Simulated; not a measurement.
Runs of the program on BiTeBr. It takes space group P3m1 (No. 156, trigonal). The conventional cell has a = 4.310 Å, b = 4.310 Å, c = 6.808 Å, α = 90.00°, β = 90.00°, γ = 120.00°. Around Bi (site symmetry 3m) lie 3 Te at 3.03 Å and 3 Br at 3.11 Å. Around Te (site symmetry 3m) lie 3 Bi at 3.03 Å. Around Br (site symmetry 3m) lie 3 Bi at 3.11 Å. The cell is a database's computed one.

```tsv
task	level	cutoff (eV)	points for each segment of the path	gap on the mesh (eV)	pressure (GPa)	V0 of scaled cells (Å³/atom)	B0 (GPa)	largest force (eV/Å)
band structure	LDA	420	14	1.15	-2.3	-	-	0.18
equation of state	LDA	420	-	-	-	(c)	46	-
band structure	PBEsol	420	14	1.22	(d)	-	-	0.11
equation of state	PBEsol	420	-	-	-	(b)	(a)	-
band structure	r2SCAN	500	14	1.57	0.1	-	-	0.05
```

Alike in all rows: potentials or basis built-in PAW; no spin polarisation; cell as given; k mesh 7 × 7 × 4; smearing fermi-dirac 0.05 eV.

Task: Estimate the missing entries.

Result: (a) 43; (b) 35.54; (c) 34.54; (d) -1.1.

Caveats: spin-orbit coupling is left out, which as a rule narrows the gap of such compounds by several tenths of an eV (some runs); the PAW data sets come from PBE, with cores solved anew for the run's functional, which leaves a small shift of forces and pressure (some runs); the cell was scaled at fixed shape and fractional positions, which overstates the stiffness of a crystal with free parameters, most of all of layers and chains (some runs); spin-orbit coupling is left out, which moves the levels of the heavy elements (some runs); this functional lacks dispersion, which binds the layers, so the pressure and a relaxed spacing across them are unreliable (some runs).

A k mesh can miss the band edges, and the runs leave out spin-orbit coupling on Bi, Br, Te.

Runs at the PBE level aren't shown here.

Wall times with 3 atoms in the input: PBEsol band structure, 15 s on 2 threads; LDA band structure, 22 s on one thread; LDA equation of state, 34 s on 2 threads; PBEsol equation of state, 41 s on 2 threads; r2SCAN band structure, 46 s on 2 threads. They ran on Arm Neoverse V1 or Intel Xeon at 2.3 GHz. The times give a sense of scale, and aren't a controlled comparison. The hosts were shared, so the times are rough. The program was a development build.
